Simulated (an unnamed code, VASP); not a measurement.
**TiSi in VASP and in the unnamed code**

```
Ti Si
1.0
     3.79895    0.00000    0.00000
     0.00000    1.80670    2.13948
     0.00000   -1.80670    2.13948
Ti Si
1 1
Direct
  0.00184 0.04529 0.05944
  0.50296 0.55585 0.56563
```

Change from the starting cell: atoms moved at random, drawn with an rms of 0.05 Å.

Alike in both runs: task single point; functional PBE; k mesh 7 × 10 × 10; occupations fermi-dirac, width 0.05 eV; no spin polarisation.

|  | VASP | unnamed code |
| --- | --- | --- |
| version | VASP 6.6.1 | unnamed code |
| potentials or method | VASP PAW PBE potentials, release 64 (Ti_sv, Si) | unnamed-code PAW |
| plane-wave cutoff (eV) | 520 | 420 |
| valence electrons in the cell | 16 | 16 |

VASP gave:

* gap on the k mesh at the Fermi level (eV): none
* pressure (GPa): -0.2
* largest component of the traceless stress (GPa): 1.08
* rms of the force components (eV/Å): 0.040

Q: What did the unnamed code give for the same quantities?

A: gap on the k mesh at the Fermi level (eV): none; pressure (GPa): -0.1; largest component of the traceless stress (GPa): 1.05; rms of the force components (eV/Å): 0.040.

Atom by atom the forces differ by 0.000 eV/Å (rms over components). A gap of «none» marks a metal or a gap that the smearing closes.

How long it took:

|  | VASP | unnamed code |
| --- | --- | --- |
| wall time | not given | 4.6 s |
| run on | 1 core | 2 threads |
| processor | Intel Xeon 6975P-C (Granite Rapids) | Arm Neoverse V2 |
| launch command | `mpirun -np 1 vasp_std > vasp.out` | `dft run input.yaml --threads 2 --pin off --max-ram 5120MiB --backend cpu --events-out ev --progress --plain --runs-dir out` |

Each run was timed once on a shared host, so it is rough. A time includes anything else that the run computed. The unnamed code was a development build. These times show the scale of the cost.
